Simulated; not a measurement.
GeSe:

```xyz
2
Lattice="0.0000 2.8085 2.8085 2.8085 0.0000 2.8085 2.8085 2.8085 0.0000" Properties=species:S:1:pos:R:3 pbc="T T T"
Se    2.8085    2.8085    2.8085
Ge    0.0000    0.0000    0.0000
```

Measurements of this composition are mostly on another form, of space group No. 62.

Base run:

```yaml
Program: an electronic-structure code
Functional: LDA
Potentials_or_basis: built-in PAW
Cutoff: "420 eV (not typed: the program's choice for these potentials)"
k_mesh: 6 × 6 × 6
Occupations: fermi-dirac, width 0.05 eV
Spin: spin-orbit coupling, no magnetisation
```

Its results: band gap on the k mesh 0.18 eV, direct; pressure -3.6 GPa.

Task: The run is repeated on the same cell with these changes: functional from LDA to PBEsol. What comes out?

Result: Band gap on the k mesh 0.22 eV, direct; pressure -2.0 GPa.

PBEsol binds less tightly than LDA, so the same cell stands under more pressure.

Caveats: the k mesh misses the band edges, so the gap on the mesh is wider than the one along the path; the PAW data sets come from PBE, with cores solved anew for the run's functional, which leaves a small shift of forces and pressure.

Wall times with 2 atoms in the input: LDA band structure with spin-orbit coupling, 5.6 s; PBEsol band structure with spin-orbit coupling, 9.1 s. They ran on 2 threads of Intel Xeon 6975P-C (Granite Rapids). Each time covers all that its run computed. The hosts were shared, so the times are rough. The program was a development build.
